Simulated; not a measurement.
## Point defect: Te on a S site in ZrS2

Theory: DFT PBE, scalar-relativistic, plane waves, PAW. Run with 420 eV cutoff, 2×2×2 k-mesh, shifted by half a step, Gaussian smearing of 0.01 eV, no spin polarisation.

Host crystal, relaxed:

```
Zr S
1.0
     3.68521    0.00000    0.00000
    -1.84260    3.19148    0.00000
     0.00000    0.00000    6.75791
Zr S
1 2
Direct
  0.00000 0.00000 0.00000
  0.66667 0.33333 0.78568
  0.33333 0.66667 0.21432
```

Supercell of 48 atoms, rows in host cell vectors: 3 2 1; -1 2 -1; -3 -2 1. Atoms relax at the host's cell, keeping the symmetry that the supercell leaves at the site. The cell is small, so energies carry finite-size errors of tenths of an eV. The host's Kohn–Sham gap is 1.14 eV. Atoms are taken from and returned to the elements' standard states.

Spin-orbit coupling is left out, which matters for the bands and energies of heavy elements.

Defect: Te on a S site set at (0.667, 0.333, 0.786) of the host cell. Before relaxation its nearest neighbours are 3 Zr at 2.57 Å.

| charge | E_f at the valence band top (eV) | moment (μB) | largest move (Å) | atoms near the site |
| --- | --- | --- | --- | --- |
| 0 | 1.06 | 0.00 | 0.49 | 3 Zr at 2.93 Å |

Timing: 5 of the runs behind this (inputs of 2 to 48 atoms) took 10 s to 8.1 min of wall time each (median 25 s), on 1 to 10 threads of various Arm Neoverse and Intel Xeon processors (where recorded). Some machines were shared, and the program was a development build.
